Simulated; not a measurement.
# Ba₃LaZnReWO₁₂, one structure, two calculations

Cell: a computed structure from the Materials Project (it need not be an observed phase).

Space group R3m:H (No. 160); a = 5.7396, c = 27.7604 Å, γ = 120.00°.

```csv
site,Wyckoff,site symmetry,x,y,z
Ba1,3a,3m,0.0000,0.0000,0.2915
Ba2,3a,3m,0.0000,0.0000,0.7088
Ba3,3a,3m,0.0000,0.0000,0.8690
La,3a,3m,0.0000,0.0000,0.1273
Zn,3a,3m,0.0000,0.0000,0.0007
Re,3a,3m,0.0000,0.0000,0.5780
W,3a,3m,0.0000,0.0000,0.4222
O8,9b,.m,0.3299,0.1650,0.3802
O11,9b,.m,0.1634,0.8366,0.4576
O14,9b,.m,0.3176,0.1588,0.5423
O17,9b,.m,0.1569,0.8431,0.6208
```

One atom of each set is listed; the run and its k-mesh use a cell of 19 atoms with edges of 9.83, 9.83, 9.83 Å.

First run. Method: Kohn–Sham DFT, PBE, plane waves and PAW, scalar-relativistic, 420 eV cutoff, Γ-centred 5×5×5 k-points, Fermi–Dirac smearing 0.02 eV.

```
site  V_zz (10²¹ V/m²)     η
 Ba1              1.85  0.00
 Ba2              0.33  0.00
 Ba3             -4.05  0.00
  La             -1.79  0.00
  Zn             -0.57  0.00
  Re              2.51  0.00
   W              9.87  0.00
  O8             -3.44  0.85
 O11              2.75  0.66
 O14              2.23  0.59
 O17              4.98  0.03
```

Second run. The same atoms and settings, except that the gradients are read without the response of the frozen cores to their surroundings (frozen_core: stored), which the first run includes.

(1) What does the second run give?

## Answers

(1) 

| site | V_zz | η | change of V_zz |
| --- | --- | --- | --- |
| Ba1 | 1.83 | 0.00 | -0.02 |
| Ba2 | 0.37 | 0.00 | +0.04 |
| Ba3 | -3.90 | 0.00 | +0.15 |
| La | -1.68 | 0.00 | +0.11 |
| Zn | -0.49 | 0.00 | +0.08 |
| Re | 2.66 | 0.00 | +0.15 |
| W | 9.53 | 0.00 | -0.34 |
| O8 | -3.53 | 0.86 | -0.09 |
| O11 | 2.79 | 0.68 | +0.04 |
| O14 | 2.31 | 0.58 | +0.08 |
| O17 | 5.12 | 0.03 | +0.14 |

The largest change of V_zz is on W, from 9.87 to 9.53. In per cent, |V_zz| changes by -4 to -1 on Ba, -6 on La, -14 on Zn, +6 on Re, -4 on W, +2 to +4 on O (all sites that start above 0.5).

The largest force is 0.7 eV/Å, so the atoms aren't at the calculated equilibrium and relaxing them would move these values. Spin–orbit coupling is left out, which by the program's warning shifts gradients at and beside heavy atoms such as Re by some per cent, and by up to a factor of two.

Cost: of two timed runs behind this (inputs of 19 atoms), the shorter took 42 s of wall time and the longer 47 s, on one thread of Intel Xeon 6975P-C (Granite Rapids). Launch command: `dft run input.yaml --threads 1 --pin off --max-ram 2560MiB --backend cpu --events-out ev --progress --plain --runs-dir out`. The hosts were shared, and the program was a development build.
